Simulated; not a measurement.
# Calculated with an electronic-structure code: CeMgPt, settings compared

The input file (plane waves):

```yaml
crystal:
  lattice:
    - [7.642862, 0.0, 0.0]
    - [-3.821431, 6.618918, 0.0]
    - [0.0, 0.0, 4.188987]
  atoms:
    - { symbol: Pt, position: [0.0, 0.0, 0.0] }
    - { symbol: Ce, position: [0.41444, 0.0, 0.0] }
    - { symbol: Ce, position: [0.58556, 0.58556, 0.0] }
    - { symbol: Ce, position: [0.0, 0.41444, 0.0] }
    - { symbol: Mg, position: [0.7612, 0.0, 0.5] }
    - { symbol: Mg, position: [0.2388, 0.2388, 0.5] }
    - { symbol: Mg, position: [1.0, 0.7612, 0.5] }
    - { symbol: Pt, position: [0.6667, 0.3333, 0.5] }
    - { symbol: Pt, position: [0.3333, 0.6667, 0.5] }
  symmetry: { tolerance: 0.0003 }
kpoints:
  mp_grid: { grid: [3, 3, 4], shift: [0, 0, 0] }
magnetization:
  spin_polarized: false
scf:
  occupations: { method: fermi_dirac }
hamiltonian:
  pseudopotentials: { kind: paw }
  xc: pbe
basis:
  ecutwfc: 420
output:
  forces: true
  stress: true
  eigenvalues: true
```

Run with:

```bash
dft run input.yaml --threads 1 --pin off --max-ram 2560MiB --backend cpu --events-out ev --progress --plain --runs-dir out
```

Origin of the cell: a database entry, scaled a little.

The smearing width isn't typed, so it takes its default of 0.1 eV.

Output of this run (shortened):

```
SCF iter   1: F=—  HF=-63074.893493 eV  Δρ=2.52e-3  dr2=1.37e-2
SCF iter   2: F=—  HF=-63074.895383 eV  Δρ=1.68e-3  dr2=6.36e-3
SCF iter   3: F=—  HF=-63074.895538 eV  Δρ=6.30e-4  dr2=6.33e-4
SCF iter   4: F=—  HF=-63074.895402 eV  Δρ=2.77e-4  dr2=2.15e-4
SCF iter   5: F=—  HF=-63074.895373 eV  Δρ=1.18e-4  dr2=5.75e-5
SCF iter   6: F=—  HF=-63074.895220 eV  Δρ=4.11e-5  dr2=6.78e-6
SCF iter   7: F=—  HF=-63074.895220 eV  Δρ=4.23e-5  dr2=2.13e-6
SCF iter   8: F=—  HF=-63074.895219 eV  Δρ=8.96e-6  dr2=1.71e-7
SCF iter   9: F=-63074.895219 eV  HF=-63074.895219 eV  Δρ=5.39e-6  dr2=7.20e-8
SCF 1 converged in 9 iterations: F = -63074.895219 eV  dr2 = 7.20e-8
SCF converged after 9 iterations
Free energy (F): -63074.895219 eV
Harris-Foulkes:  -63074.895219 eV  (|F-HF|=5.68e-8)
Internal energy: -63074.167040 eV  (E = F + TS)
E sigma→0 (E₀):  -63074.531130 eV
Entropy (-TS):   -0.728178 eV (-80.909 meV/atom)
Fermi energy:    12.690672 eV
--- Per-component energies (eV) ---
  E_band       = -1874.250960
  E_kinetic    = 3247.530869
  E_local      = -12771.569648  (includes V_loc(G=0)·N_el)
  E_nonlocal   = 760.852111
  E_hartree    = 4748.581438
  E_xc         = -1540.876830
  E_vxc        = -1762.078188  (∫ρ·V_xc dr)
  E_paw        = -45675.539411  (= ΣΔE_a)
  E_vpaw       = -846.178077  (= ΣTr[D̂ρ^β])
  E_aug_tail   = 0.000590  (compensation charges beyond the density's cutoff)
  E_ewald      = -11843.146161
  E_smearing   = -0.728178  (= −TS)
  Σ components = -63074.895219   (vs F -63074.895219, Δ=0.00e0)
--- Forces (eV/Å), atoms counted from 1 ---
  atom   1  Pt     0.000000    -0.000000    -0.000000
  atom   2  Ce    -0.049762     0.000000    -0.000000
  atom   3  Ce     0.024881     0.043095     0.000000
  atom   4  Ce     0.024881    -0.043095     0.000000
  atom   5  Mg     0.009858     0.000000     0.000000
  atom   6  Mg    -0.004929    -0.008537     0.000000
  atom   7  Mg    -0.004929     0.008537     0.000000
  atom   8  Pt    -0.000000     0.000000     0.000000
  atom   9  Pt    -0.000000     0.000000     0.000000
  max |Σ_I F_I| component: 6.97e-17 eV/Å
--- Stress (GPa, compression-positive) ---
       -3.509329       0.000000       0.000000
       -0.000000      -3.509329       0.000000
        0.000000       0.000000      -3.324661
  P = ⅓ Tr σ = -3.4478 GPa (-34.478 kbar)
```

The same input was run again with these changes:

1. `kpoints.mp_grid.grid` [3, 3, 4] → [2, 2, 2]
2. `total_charge` default → -1
3. `basis.ecutwfc` 420 → "550 eV"

| run | end | SCF iterations | P (GPa) | max force component (eV/Å) | moment (μB) | ΔE(σ→0) (meV/atom) |
| --- | --- | --- | --- | --- | --- | --- |
| base | converged | 9 | -3.45 | 0.050 | – | 0 |
| 1 | converged | 10 | -3.72 | 0.069 | – | -46.30 |
| 2 | converged | 10 | – | 0.024 | – | – |
| 3 | converged | 9 | -3.45 | 0.050 | – | -0.87 |

Energies are compared only where functional, datasets, charge and starting cell are the same.

Not properties of the system: run 1 (too coarse or loose: `kpoints.mp_grid.grid` = [2, 2, 2]).

Caveats of the base run: f shells without a U or exact exchange are poorly placed; no spin polarisation, so a magnetic state may lie lower; no spin-orbit coupling, though heavy elements are present; the k mesh is coarse if the cell is a metal.

Run 2: charged cell with a uniform background, whose pressure depends on convention.

Time of the base run: 5.3 s on 1 thread of AMD EPYC 9R45 96-Core Processor (Zen 5), on a shared host, peak memory 0.54 GiB, from the program's own first density.
